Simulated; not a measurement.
Take a crystal in which Ti has been replaced by Mn on all its sites, with the cell rescaled by a rough guess (in some cases also distorted within its space group) and nothing relaxed:

```cif
data_structure
_symmetry_space_group_name_H-M 'P 1'
_symmetry_Int_Tables_number 1
_cell_length_a 3.0416
_cell_length_b 3.0416
_cell_length_c 3.0416
_cell_angle_alpha 90.000
_cell_angle_beta 90.000
_cell_angle_gamma 90.000
_cell_volume 28.14
loop_
_atom_site_label
_atom_site_type_symbol
_atom_site_fract_x
_atom_site_fract_y
_atom_site_fract_z
_atom_site_occupancy
Mn1 Mn 0.00000 0.00000 0.00000 1
Al1 Al 0.50000 0.50000 0.50000 1
```

The calculation used DFT PBE, scalar-relativistic, plane waves, PAW.

Settings: cutoff 420 eV, Γ-centred mesh 14×14×14 on the computed 2-atom cell, Gaussian smearing of 0.10 eV; collinear spin from starting moments 2.86 0 μB.

Problem. What pressure does the cell carry?

Solution. The pressure is -9.5 GPa (positive in compression), so the cell would contract.

Problem. Is it a metal on this mesh?

Solution. Yes, a band crosses the Fermi level.

Problem. What is its energy against the elements in their standard states?

Solution. -0.149 eV/atom at this unrelaxed geometry, with the elements in the same functional.

Problem. What moments result?

Solution. Mn1 2.30, Al2 -0.07 μB.

Only parallel moments were tried here.

Timing: 3 timed runs behind this took 1.9 to 96 s of wall time each, on 1 to 10 threads of Intel Xeon Platinum 8259CL (Skylake/Cascade Lake), where recorded. Among them: PBE single point, 55 s on one thread. Launch command of the longest: `dft run input.yaml --threads 10 --pin off --max-ram 40960MiB --backend cpu --events-out ev --progress --plain --runs-dir out`. Some hosts were shared with other jobs. The program was a development build.
